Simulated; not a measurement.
**BaAu$_{2}$ (P6/mmm): electronic heat capacity and spin susceptibility from the density of states**

Level of theory: DFT PBEsol, scalar-relativistic, plane waves, PAW.

Settings: cutoff 420 eV, Γ-centred mesh 12×12×10 on the computed 3-atom cell, Gaussian smearing of 0.10 eV; no spin polarisation.

Relaxed cell: P6/mmm, a = 4.784 Å, b = 4.784 Å, c = 4.109 Å, α = 90.00°, β = 90.00°, γ = 120.00°, 3 atoms in the primitive cell. Whether it is the stable form of this composition wasn't checked.

The density of states at the Fermi level is 0.847 states/eV in the cell of 3 atoms (1 formula unit; both spins, tetrahedra on a 18×18×15 mesh). Averaged over bins of 0.1 eV the density runs from 0.6 to 1.5 states/eV within 0.2 eV of the Fermi level, so the figure hangs on the exact place of that level.

Task: What Sommerfeld coefficient and Pauli susceptibility does this give?

Result: Per formula unit N(E_F) = 0.847 states/eV. γ = (π²/3) k_B² N(E_F) N_A = 2.357 mJ/(mol K²) per state/eV, so γ = 2.0 mJ/(mol K²), a mole of formula units. χ_P = μ_B² N(E_F) N_A = 3.23×10⁻⁵ emu/mol per state/eV gives 2.7×10⁻⁵ emu/mol. This is the bare band result: a measured γ of the same phase is as a rule larger by a factor 1 + λ from phonons and spin fluctuations, the spin part of χ is larger by the Stoner factor, and a measured χ also holds orbital and core terms. N(E_F) at one energy is sensitive to the mesh where the density of states has sharp peaks.

Spin-orbit coupling is left out, which matters for the bands of heavy elements.

Cost: 1 run of about 0.83 core-minutes, on Arm Neoverse V2 (shared hosts).